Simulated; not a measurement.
Starting structure of a cell relaxation (symmetry kept):

```cif
data_structure
_symmetry_space_group_name_H-M 'P 1'
_symmetry_Int_Tables_number 1
_cell_length_a 5.0812
_cell_length_b 5.0812
_cell_length_c 5.0812
_cell_angle_alpha 100.206
_cell_angle_beta 100.206
_cell_angle_gamma 130.213
_cell_volume 90.88
loop_
_atom_site_label
_atom_site_type_symbol
_atom_site_fract_x
_atom_site_fract_y
_atom_site_fract_z
_atom_site_occupancy
Bi1 Bi 0.00000 0.00000 0.00000 1
F1 F 0.90324 0.28591 0.18915 1
F2 F 0.71409 0.90324 0.61733 1
F3 F 0.09676 0.71409 0.81085 1
F4 F 0.28591 0.09676 0.38267 1
F5 F 0.50000 0.50000 0.00000 1
```

All numbers below come from DFT r2SCAN, scalar-relativistic, plane waves, PAW.

Settings: cutoff 500 eV, Γ-centred mesh 6×6×6 on the computed 6-atom cell, Gaussian smearing of 0.02 eV; no spin polarisation.

Task: What does it relax to?

Result: The volume decreases by 0.19 Å³/atom to 14.96 Å³/atom, and the energy changes by under 0.1 meV/atom. Final structure:
```cif
data_structure
_symmetry_space_group_name_H-M 'P 1'
_symmetry_Int_Tables_number 1
_cell_length_a 5.0558
_cell_length_b 5.0558
_cell_length_c 5.0558
_cell_angle_alpha 100.299
_cell_angle_beta 100.299
_cell_angle_gamma 129.973
_cell_volume 89.75
loop_
_atom_site_label
_atom_site_type_symbol
_atom_site_fract_x
_atom_site_fract_y
_atom_site_fract_z
_atom_site_occupancy
Bi1 Bi 0.00000 0.00000 0.00000 1
F1 F 0.90195 0.28714 0.18909 1
F2 F 0.71286 0.90195 0.61480 1
F3 F 0.09805 0.71286 0.81091 1
F4 F 0.28714 0.09805 0.38520 1
F5 F 0.50000 0.50000 0.00000 1
```

Spin–orbit coupling is left out, which can shift energies with elements as heavy as these. The cell holds chains, and where no dispersion correction was added their binding is poorly described.

Run time: the r2SCAN cell relaxation behind this (6 atoms in its input) took 63 s on one thread (processor not recorded). The program was a development build.
